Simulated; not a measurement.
## LiPH₂O₃: field gradients at two levels of theory

Cell: a computed structure from the Materials Project (it need not be an observed phase), atoms as given.

Space group Pna2_1 (No. 33); a = 11.1758, b = 5.1351, c = 5.2601 Å.

```csv
site,Wyckoff,site symmetry,x,y,z
Li,4a,1,0.4207,0.9811,0.2619
H5,4a,1,0.1606,0.9932,0.6187
H9,4a,1,0.6303,0.5654,0.1501
P,4a,1,0.3446,0.6849,0.7449
O17,4a,1,0.4282,0.8841,0.6274
O21,4a,1,0.1238,0.1624,0.5418
O22,4a,1,0.2109,0.7342,0.7059
```

One atom of each set is listed.

First run. Computed with an electronic-structure code: DFT, PBE, plane waves and PAW, scalar-relativistic, 420 eV cutoff, Γ-centred 2×5×4 k-points, Fermi–Dirac smearing 0.02 eV.

```csv
site,V_zz (10²¹ V/m²),η
Li,0.083,0.37
H5,1.83,0.16
H9,1.64,0.02
P,4.32,0.40
O17,8.14,0.20
O21,-10.31,0.97
O22,7.98,0.34
```

Second run. The same atoms and settings, except that the functional is r2SCAN and the cutoff is 500 eV.

Task: Given the first result, estimate the second.

Result: 

```tsv
site	V_zz	η	change of V_zz
Li	0.080	0.31	0.00
H5	1.72	0.18	-0.11
H9	1.61	0.02	-0.03
P	4.45	0.34	+0.13
O17	8.25	0.18	+0.11
O21	-10.51	0.97	-0.20
O22	8.14	0.32	+0.16
```

The largest change of V_zz is on O21, from -10.31 to -10.51. In per cent, |V_zz| changes by -6 to -2 on H, +3 on P, +1 to +2 on O (all sites that start above 0.5).

With these PAW files V_zz is typically within 2 to 3 % of all-electron values, but misses above 10 % occur on Li.
For the second run: The largest force is 0.5 eV/Å, so the atoms aren't at the calculated equilibrium and relaxing them would move these values.

Of two timed runs behind this (inputs of 28 atoms), the shorter needed 43 s of wall time and the longer 81 s, on one thread of Intel Xeon Platinum 8488C (Sapphire Rapids). Launch command: `dft run input.yaml --threads 1 --pin off --max-ram 2560MiB --backend cpu --events-out ev --progress --plain --runs-dir out`. The hosts were shared with other jobs. The program was a development build.
